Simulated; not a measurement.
**Electric field gradients in RbBaPO4**

The cell is a computed structure from the Materials Project (it need not be an observed phase), taken as it stands.

```cif
data_RbBaPO4
_symmetry_space_group_name_H-M 'Pnma'
_symmetry_Int_Tables_number 62
_cell_length_a 7.9499
_cell_length_b 5.8059
_cell_length_c 10.2622
_cell_angle_alpha 90.000
_cell_angle_beta 90.000
_cell_angle_gamma 90.000
loop_
_atom_site_label
_atom_site_type_symbol
_atom_site_symmetry_multiplicity
_atom_site_Wyckoff_symbol
_atom_site_fract_x
_atom_site_fract_y
_atom_site_fract_z
Rb Rb 4 c 0.1563 0.7500 0.5843
Ba Ba 4 c 0.5008 0.2500 0.6917
P P 4 c 0.7703 0.2500 0.0858
O13 O 8 d 0.2910 0.9711 0.8415
O21 O 4 c 0.9667 0.2500 0.0815
O25 O 4 c 0.8003 0.7500 0.4431
```

One atom of each set is listed.

Method: Kohn–Sham DFT, PBE, plane waves and PAW, scalar-relativistic, 420 eV cutoff, Γ-centred 3×4×2 k-points, Fermi–Dirac smearing 0.02 eV.

Conventions: |V_zz| ≥ |V_yy| ≥ |V_xx|, η = (V_xx − V_yy)/V_zz, C_Q = eQV_zz/h.

87Rb: I = 3/2, Q = 133.5 mb; ¹³⁷Ba: I = 3/2, Q = 236.0 mb; O-17: I = 5/2, Q = -25.58 mb. Q values from Pyykkö, Mol. Phys. 116, 1328 (2018).

| site | atoms | first shell | V_zz (10²¹ V/m²) | η | C_Q (MHz) |
| --- | --- | --- | --- | --- | --- |
| Rb | 4 | 11 O at 2.94–3.57 Å; also 4 P at 3.39–3.51 Å | 3.13 | 0.42 | 10.1 |
| Ba | 4 | 9 O at 2.76–3.13 Å | -6.61 | 0.38 | -37.7 |
| P | 4 | 4 O at 1.56–1.57 Å | 0.21 | 0.75 | – |
| O13 | 8 | 1 P at 1.56 Å; also 2 Ba at 2.79–2.84 Å, 3 Rb at 3.00–3.26 Å | 8.22 | 0.11 | -5.08 |
| O21 | 4 | 1 P at 1.56 Å; also 3 Ba at 2.82–3.13 Å, 1 Rb at 3.00 Å | 7.72 | 0.01 | -4.78 |
| O25 | 4 | 1 P at 1.57 Å; also 2 Ba at 2.76–3.03 Å, 3 Rb at 2.94–3.18 Å | 8.44 | 0.12 | -5.22 |

At O13, O21 and O25 V_zz points along its bond to P (within 2°) in each case.

P has no stable isotope with a ground-state quadrupole moment in the table, so no C_Q is given.

Without spin–orbit coupling (the program notes it for Ba and Rb) the gradients can shift by some per cent, and by up to a factor of two, as the program warns.

Hardware: 1 thread of Arm Neoverse V1 (aarch64; 8 cores open to the job, memory cap 2.5 GiB, no GPU), a shared host with a load of 0.5 a core. Wall time 97 s, CPU time 97 s, peak memory 1 GiB.
